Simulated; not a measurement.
Input and command of a calculation (plane waves; scalar-relativistic PAW potentials unless the input names others):

```yaml
crystal:
  lattice:
    - [3.0175895767, 0.0, 0.0]
    - [0.0, 3.1847627212, 0.0]
    - [0.0, 0.0, 25.9688246177]
  atoms:
    - { symbol: B, position: [0.0, 0.5, 0.3273155456] }
    - { symbol: Ti, position: [0.5, 0.0, 0.3608597314] }
    - { symbol: B, position: [0.0, 0.5, 0.3944039172] }
    - { symbol: B, position: [0.5, 0.5, 0.427948103] }
    - { symbol: Ti, position: [0.0, 0.0, 0.4619375548] }
    - { symbol: B, position: [0.5, 0.5, 0.4951835475] }
    - { symbol: B, position: [0.0, 0.5, 0.529964338] }
    - { symbol: Ti, position: [0.5, 0.0, 0.5623969137] }
    - { symbol: B, position: [0.0, 0.5, 0.5936977531] }
    - { symbol: H, position: [0.0, 0.5, 0.6400602652] }
basis:
  ecutwfc: 420
kpoints:
  mp_grid: { grid: [10, 9, 1] }
hamiltonian:
  xc: pbesol
  hubbard: { sites: [{ species: B, l: f, u_eff: 4.0 }] }
scf:
  occupations: { method: gaussian, width: 0.1 }
  max_iter: 80
output:
  forces: true
  eigenvalues: true
efield:
  axis: 3
  dipole_correction: true
  ramp_width: 0.04
```

```bash
dft run input.yaml --threads 1 --pin off --max-ram 3072MiB --backend cpu --events-out ev --progress --plain --runs-dir out
```

**Question.** Will this input run?

**Answer.** The program refuses it, because of a U on a shell that isn't there (hamiltonian.hubbard: not typed → {"sites": [{"species": "B", "l": "f", "u_eff": 4.0}]}). Without that key it is accepted.

Abridged log:
```
Error: inconsistent input (hamiltonian.hubbard.sites[].l, hamiltonian.hubbard.sites[].shell): the file of B doesn't list 4f, and it can't be added: PBE doesn't bind the shell 4f of the free atom, whose level lies at +1.10 eV. Type an atom or ion with it (hamiltonian.pseudopotentials.projection_atoms), take another file or name another shell
```